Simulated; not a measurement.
# Random displacements in SiO$_{2}$

Method: DFT LDA, scalar-relativistic, plane waves, PAW. Settings: plane waves to 420 eV, k-mesh 6×6×4 (Γ-centred), Gaussian smearing 0.05 eV. No spin polarisation. Energies are free energies at this smearing, counted from the undisturbed cell; pressure is positive in compression.

Reference structure (relaxed at this level; this form isn't the usual structure):

```
Si O
1.0
     5.03870    0.00000    0.00000
    -2.51935    4.36364    0.00000
     0.00000    0.00000    5.52485
Si O
3 6
Cartesian
  -1.2597 2.1818 1.8416
  1.2597 2.1818 3.6832
  2.5193 0.0000 0.0000
  0.9488 3.4569 4.6040
  2.5193 2.5501 2.7624
  3.4681 0.9068 0.9208
  1.5706 0.9068 4.6040
  0.0000 1.8136 2.7624
  -0.9488 3.4569 0.9208
```

After a displacement of all atoms with no net shift, the run gives ΔE = 215.1 meV/atom; stress (xx, yy, zz, yz, xz, xy; compression positive) (-2.99, 12.77, 3.92, -2.43, 1.37, -1.98) GPa; gap on the mesh 4.87 eV.

| atom | Fx (eV/Å) | Fy | Fz |
| --- | --- | --- | --- |
| Si1 | 1.644 | -4.129 | 3.151 |
| Si2 | 1.568 | -2.905 | -4.607 |
| Si3 | 4.837 | -2.978 | 4.362 |
| O4 | -3.384 | 7.946 | 6.115 |
| O5 | 1.859 | -0.389 | -1.421 |
| O6 | -2.001 | 0.221 | -0.790 |
| O7 | -1.219 | -0.555 | -0.479 |
| O8 | -4.511 | -0.515 | -2.983 |
| O9 | 1.208 | 3.304 | -3.348 |

**Question.** Which displacements (Å, in the unstrained cell) and strain were applied?

**Answer.**
```
atom ux uy uz
 Si1  -0.10   0.05  -0.05
 Si2  -0.04  -0.02   0.03
 Si3  -0.07   0.00  -0.10
  O4   0.01  -0.13  -0.05
  O5  -0.04   0.03   0.05
  O6   0.13  -0.05  -0.04
  O7   0.04   0.06   0.03
  O8   0.05   0.02   0.02
  O9   0.02   0.03   0.11
```
The cell is not strained.

Cost: 1 run of about 0.38 core-minutes, on Oxide Virtual Turin-like Processor (Zen 5) (shared hosts).